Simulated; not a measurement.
# Deforming MgSe

```xyz
2
Lattice="0.0000 2.7255 2.7255 2.7255 0.0000 2.7255 2.7255 2.7255 0.0000" Properties=species:S:1:pos:R:3 pbc="T T T"
Mg    0.0000    0.0000    0.0000
Se    2.7255    2.7255    2.7255
```

Atom numbers follow the list: Mg1, Se2.

The cell is COD entry 9008673, as deposited and not checked against the literature; nothing was relaxed. It is an old determination, and later ones may differ.

Computed with DFT, PBE, all-electron LAPW, scalar-relativistic.

Settings: a Γ-centred 8×8×8 k mesh, Fermi–Dirac smearing of 0.02 eV, basis error target 1 meV/atom, no spin polarisation.

The unchanged cell is at 2.03 GPa, so energy changes include a term −P ΔV where the volume moves.

Semilocal functionals give too small gaps.

x, y and z are the Cartesian axes of the cell as listed; fractional coordinates follow a strain, and an engineering shear is twice the off-diagonal strain component.

With xy engineering shear strain of -3 %: energy change +3 meV/atom; stress change (xx, yy, zz, yz, xz, xy) 0.04, 0.04, -0.03, 0.00, 0.00, 1.32 GPa, compression positive; gap on the k mesh 1.82 → 1.65 eV.

Question: With this change (x and y strained by -1.5 %, z held), what becomes of the energy and stress and gap?

Answer: Energy change +13 meV/atom; stress change (xx, yy, zz, yz, xz, xy) 2.79, 2.79, 1.14, 0.00, 0.00, 0.00 GPa, compression positive; gap on the k mesh 1.82 → 1.80 eV.

With atom 1 (Mg) moved by (0.1200, 0.0000, 0.0000) Å: energy change +9 meV/atom; stress change (xx, yy, zz, yz, xz, xy) 1.34, -0.10, -0.10, 0.00, 0.00, 0.00 GPa, compression positive; change of the force on Mg1 (-0.323, 0.000, 0.000) eV/Å; gap on the k mesh 1.82 → 1.83 eV.

Question: What force constant does this one finite step give for Mg1 along its displacement (all its periodic images move with it)?

Answer: k = −ΔF·u/|u|² = 2.69 eV/Å², so the force pulls the atom back.

Time and hardware: 4 timed runs behind this (inputs of 2 atoms) took 7.7 to 13 s of wall time each, on one thread of Arm Neoverse V1 (where recorded). Some hosts were shared with other jobs. The program was a development build.
